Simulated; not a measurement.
**YAu: one input, then a changed one**

The cell is the one relaxed in the Materials Project (mp-11261), not relaxed further here; entries there can be hypothetical. The listed cell was then made from it by scaling, straining or moving an atom.

First run: DFT, PBE, all-electron LAPW, scalar-relativistic.

Command: `dft run input.yaml --threads 1 --pin off --max-ram 2048MiB --backend cpu --events-out ev --progress --plain --runs-dir out` The run took about 32 s on 1 thread of a shared machine.

```yaml
crystal:
  lattice:
    - [3.5866487, 0.0, 0.0]
    - [0.0, 3.5866487, 0.0]
    - [0.0, 0.0, 3.5866487]
  atoms:
    - { symbol: "Y", position: [0.5, 0.5, 0.5] }
    - { symbol: Au, position: [0.0, 0.0, 0.0083643542] }
kpoints:
  mp_grid: { grid: [10, 10, 10] }
scf:
  occupations: { method: fermi_dirac, width: 0.03 }
hamiltonian:
  xc: pbe
  pseudopotentials: { kind: all_electron, lapw: { basis_error: 0.00025 } }
output:
  forces: true
  stress: true
  eigenvalues: true
```

Result: converged; pressure 1.57 GPa; largest force 0.067 eV/Å; no gap on the k mesh; 9 SCF iterations.

No spin–orbit coupling, which matters for the heavy atoms here.

The input is then changed:

```diff
@@ -8,7 +8,8 @@
     - { symbol: Au, position: [0.0, 0.0, 0.0083643542] }
 kpoints:
-  mp_grid: { grid: [10, 10, 10] }
+  mp_grid: { grid: [5, 5, 5] }
 scf:
   occupations: { method: fermi_dirac, width: 0.03 }
+  lower_state_search: standard
 hamiltonian:
   xc: pbe
```

(1) What does the second run give?

Results:

(1) It converged; energy at zero smearing -20.1 meV/atom from the first run; pressure 1.24 GPa; largest force 0.071 eV/Å; no gap on the k mesh; 10 SCF iterations.
